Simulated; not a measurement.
# Levels of theory for PNF₂ (Cmc2_1)

All numbers come from an electronic-structure code. (Simulation; spin polarisation is off.)

Structure: an 8-atom cell of PNF₂ started from a crystallographic database, at its r2SCAN+rVV10 minimum. P has 2 F at 1.54 Å and 2 N at 1.55 Å; N has 2 P at 1.55 Å; F has 1 P at 1.54 Å.

Space group Cmc2_1 (No. 36). a = 8.370 Å, b = 5.141 Å, c = 4.907 Å, α = 90.00°, β = 90.00°, γ = 90.00°
```csv
atom,site,symmetry,x,y,z
P,4a,m..,0.5000,0.3560,0.9967
N,4a,m..,0.5000,0.5999,0.8101
F,8b,1,0.6399,0.1720,0.9271
```

Relaxed lattice by functional, symmetry kept:
```
  functional  k mesh  a (Å)  b (Å)  c (Å)  volume (Å³/atom)
  PBE-D3(BJ)   6×6×6  8.696  5.345  4.949             14.38
r2SCAN+rVV10   6×6×6  8.370  5.141  4.907             13.20
```

Gaps on the r2SCAN+rVV10 cell, each the least over its mesh and the special points:

| level | k mesh | gap (eV) | kind | edges | least direct gap (eV) |
| --- | --- | --- | --- | --- | --- |
| r2SCAN | 6×6×6 | 6.62 | indirect | Γ–Y (0.27) → Γ | 6.62 |
| HSE06 | 4×4×4 | 7.66 | direct | Γ | 7.66 |
| PBE0 | 4×4×4 | 8.43 | direct | Γ | 8.43 |

Wave cutoffs: 420 eV, 500 eV (r2SCAN).
Points off the special ones are mesh points or PBE's searched band edges, reused at the other levels. PBE's own run along the path (5.97 eV) came before the search for the edges and missed one, so it isn't listed.

The HSE06 gap is direct at Γ: 7.66 eV.

Direct and least gap lie within 0.04 eV at some levels, so the kind of gap isn't settled.

The meshes of the hybrids are coarse, so their gaps aren't converged to the digits shown.

Run times: 6 timed runs behind this (inputs of 8 atoms) took 12 s to 3 min of wall time each (median 31 s), on 2 threads of AMD EPYC 7R13 (Zen 3), plus one NVIDIA H100 GPU for 2 of the runs. For example: PBE band structure, 12 s on 2 threads; PBE0 single point, 30 s on one NVIDIA H100 GPU, with 2 threads; HSE06 single point, 33 s on one NVIDIA H100 GPU, with 2 threads; r2SCAN+rVV10 relaxation, 3 min on 2 threads. This isn't a like-for-like benchmark. The hosts were shared with other jobs. The program was a development build.
